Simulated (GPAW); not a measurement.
The system is GaSb.

```
Sb Ga
1.0
     0.00000    3.05900    3.05900
     3.05900    0.00000    3.05900
     3.05900    3.05900    0.00000
Sb Ga
1 1
Direct
  0.75000 0.75000 0.75000
  0.00000 0.00000 0.00000
```

| Property | Result |
| --- | --- |
| Program | GPAW 26.7.0 |
| Task | relaxation of cell and atoms |
| Functional | RPBE |
| Dispersion | D3(BJ) |
| Potentials or basis | the program's PAW data sets (release 1.2.1) made for this functional |
| Cutoff | 600 eV |
| Basis | pw |
| k mesh | 8 × 8 × 8 |
| Occupations | fermi-dirac, width 0.05 eV |
| Spin | no spin polarisation |

At the start: pressure -5.6 GPa; volume 28.62 Å³/atom.

Task: How do energy, volume and symmetry change on relaxing?

Result: Over 4 steps the energy falls by 54.7 meV/atom and the volume is 25.80 Å³/atom (-9.9 %); space group F-43m (No. 216, to 0.05 Å).

The path:
```csv
step,energy change (eV),largest force (eV/Å),pressure (GPa),volume (Å³)
1,0.0000,0.0000,-5.57,57.25
2,-0.0386,0.0000,-4.67,56.04
3,-0.1073,0.0000,0.94,50.82
4,-0.1094,0.0000,-0.10,51.59
```

Final structure:
```
CELL_PARAMETERS angstrom
0.00000 2.95471 2.95471
2.95471 0.00000 2.95471
2.95471 2.95471 0.00000
ATOMIC_POSITIONS crystal
Sb 0.75000 0.75000 0.75000
Ga 0.00000 0.00000 0.00000
```

Caveat: the real-space grid changes only in steps as the cell moves.

The RPBE+D3(BJ) cell relaxation behind this (2 atoms in its input) needed 66 s (wall time) on one thread of Arm Neoverse V1. The host was shared with other jobs.
